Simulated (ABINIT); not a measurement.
Runs of ABINIT 10.8.3 (patched build) on In2Au. It takes space group Fm-3m (No. 225, cubic). Conventional cell: a = 6.502 Å, b = 6.502 Å, c = 6.502 Å, α = 90.00°, β = 90.00°, γ = 90.00°. Au (site symmetry m-3m) is surrounded by 8 In at 2.82 Å. Around In (site symmetry -43m) lie 4 Au at 2.82 Å. 

```csv
task,level,potentials or basis,k mesh,cutoff (eV),fine-grid cutoff,mesh quality,gap on the mesh (eV),pressure (GPa)
single point,LDA,JTH PAW LDA v2.0,3 × 3 × 3,680,1278.94 eV,coarse,none,-2.3
single point,PBEsol,PseudoDojo NC SR PBEsol v0.4.1 standard,7 × 7 × 7,1034,-,not flagged,none,(a)
single point,LDA,JTH PAW LDA v2.0,4 × 4 × 4,680,1278.94 eV,coarse,none,(b)
band structure,LDA,PseudoDojo NC SR LDA v0.4.1 standard,7 × 7 × 7,952,-,not flagged,none,-1.0
band structure,LDA,JTH PAW LDA v2.0,7 × 7 × 7,680,1278.94 eV,not flagged,none,-1.1
```

Alike in all rows: no spin polarisation; cell as given; smearing fermi-dirac 0.05 eV.

Problem. Fill in the values left out.

Solution. (a) 1.6; (b) -1.6.

Caveats: some runs use coarse meshes.

A k mesh can miss the band edges, and the runs leave out spin-orbit coupling on Au, In.

A gap of «none» marks a metal or a gap under the smearing width.

Not every run made on this cell is shown here.

Wall-clock times with 3 atoms in the input: LDA single point (2 runs), 28 to 45 s each; PBEsol single point, 2.5 min; LDA band structure (2 runs), 7.8 to 16 min each. They ran on one thread of Arm Neoverse N1 or Arm Neoverse V1. Launch command: `abinit run.abi > log 2>&1`. Each time covers all that its run computed. The hosts were shared with other jobs.
